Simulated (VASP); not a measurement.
A run of VASP 6.6.1 is set up as follows.

POSCAR

```
GaP
1.0
    3.8417188846      0.0000000000      0.0000000000
   -1.9208594423      3.3270261483      0.0000000000
    0.0000000000      0.0000000000      6.3329327300
Ga P
2 2
Direct
    0.3333333333      0.6666666667      0.0000544900
    0.6666666667      0.3333333333      0.5000544900
    0.3333333333      0.6666666667      0.3739455100
    0.6666666667      0.3333333333      0.8739455100
```

Contents of INCAR.step1:

```
SYSTEM = GaP
PREC = Accurate
ENCUT = 600
EDIFF = 1E-8
ISMEAR = -1
SIGMA = 0.05
LREAL = .FALSE.
LASPH = .TRUE.
NELM = 80
ALGO = Fast
ISIF = 3
LWAVE = .FALSE.
LCHARG = .FALSE.
GGA = PS
IBRION = 2
NSW = 40
EDIFFG = -0.002
```

Contents of INCAR.step2:

```
SYSTEM = GaP
PREC = Accurate
ENCUT = 600
EDIFF = 1E-8
ISMEAR = -1
SIGMA = 0.05
LREAL = .FALSE.
LASPH = .TRUE.
NELM = 80
ALGO = Fast
ISIF = 2
LWAVE = .FALSE.
LCHARG = .FALSE.
GGA = PS
IBRION = 6
NFREE = 2
POTIM = 0.015
NSW = 1
```

The input KPOINTS:

```
regular mesh
0
G
  6 6 3
  0 0 0
```

Potentials or basis: VASP PAW PBE potentials, release 64 (Ga_d, P).

Command:

```console
$ cat potpaw_PBE.64/Ga_d/POTCAR potpaw_PBE.64/P/POTCAR > POTCAR
$ cp INCAR.step1 INCAR
$ mpirun -np 1 vasp_std > vasp.out
$ cp CONTCAR POSCAR
$ cp INCAR.step2 INCAR
$ mpirun -np 1 vasp_std > vasp.out
```

Estimate the highest phonon frequency at Γ, LO-TO splitting left out.

365 cm⁻¹.

Predict the space group after relaxing (to 0.05 Å).

P6_3mc (No. 186).

Final structure:
```
CELL_PARAMETERS angstrom
3.83260 0.00000 0.00000
-1.91630 3.31913 0.00000
0.00000 0.00000 6.31610
ATOMIC_POSITIONS crystal
Ga 0.33333 0.66667 0.00005
Ga 0.66667 0.33333 0.50005
P 0.33333 0.66667 0.37395
P 0.66667 0.33333 0.87395
```

Timing: the PBEsol phonon run behind this took 7.2 min of wall time on one MPI rank of AMD EPYC 9R45 (Zen 5). The host was shared with other jobs.
